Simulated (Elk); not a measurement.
# BaS with the speed of light scaled

```
CELL_PARAMETERS angstrom
0.00000 3.19375 3.19375
3.19375 0.00000 3.19375
3.19375 3.19375 0.00000
ATOMIC_POSITIONS crystal
Ba 0.00000 0.00000 0.00000
S 0.50000 0.50000 0.50000
```

The cell is entry 9008600 of the Crystallography Open Database, unrelaxed.

All numbers are PBEsol results (with spin–orbit coupling) from Elk 11.2.3 (with local patches), with a Γ-centred 9×9×9 k mesh, Fermi–Dirac smearing of 0.054 eV, R·Kmax = 7.5, lmax = 8, sphere radii Ba 3.08, S 2.42 bohr, no spin polarisation. Methods: all-electron APW+lo with Dirac cores.

Elk adds spin–orbit coupling in a second variation, which leaves splittings of heavy p states low (gaps of thallium halides came out 0.2 eV above those of Dirac's equation). The Elk basis is close to the shipped one, so empty levels can be off by a tenth of an eV or more.

The speed of light is multiplied by the factor in the first column at a fixed cell: 100 is the non-relativistic limit, and factors under 1 make relativity stronger than in nature. Core levels are depths below the Fermi level (valence top where gapped).

| c/c0 | gap (eV) | Ba 4s (eV) | Ba 4p splitting (eV) | sphere electrons − Z, Ba |
| --- | --- | --- | --- | --- |
| 0.8 | 2.09 | ? | 25.87 | -1.863 |
| 1 | 2.04 | 235.5 | 15.41 | -1.864 |
| 3 | 1.95 | 218.4 | ? | ? |
| 100 | 1.94 | 216.5 | 0.00 | -1.868 |

(1) Give the missing entry: row "3", column "sphere electrons − Z, Ba".

(2) Fill in "Ba 4p splitting (eV)" for the row "3".

(3) What belongs in the row "0.8", column "Ba 4s (eV)"?

(4) One more run gave gap (eV) = 2.00, Ba 4s (eV) = 227.2, Ba 4p splitting (eV) = 8.69, sphere electrons − Z, Ba = -1.865. By which factor was the speed of light scaled?

(5) How does the Ba 4p splitting scale with c?

Answers

(1) -1.867.

(2) 1.54.

(3) 248.2.

(4) 1.3. The s level of the table deepens steadily as c falls, which places it among the rows.

(5) From c/c0 = 0.8 to 3 it falls from 25.87 to 1.54 eV, a power of c^-2.13. First-order theory gives c^−2; the excess comes from higher orders in (Z/c)², which pull the p1/2 state in.

Time and hardware: 5 timed runs behind this (inputs of 2 atoms) took 54 to 60 s of wall time each (median 57 s), on one thread of Arm Neoverse V2. Launch command: `OMP_NUM_THREADS=1 elk`. The hosts were shared with other jobs, which can slow a run.
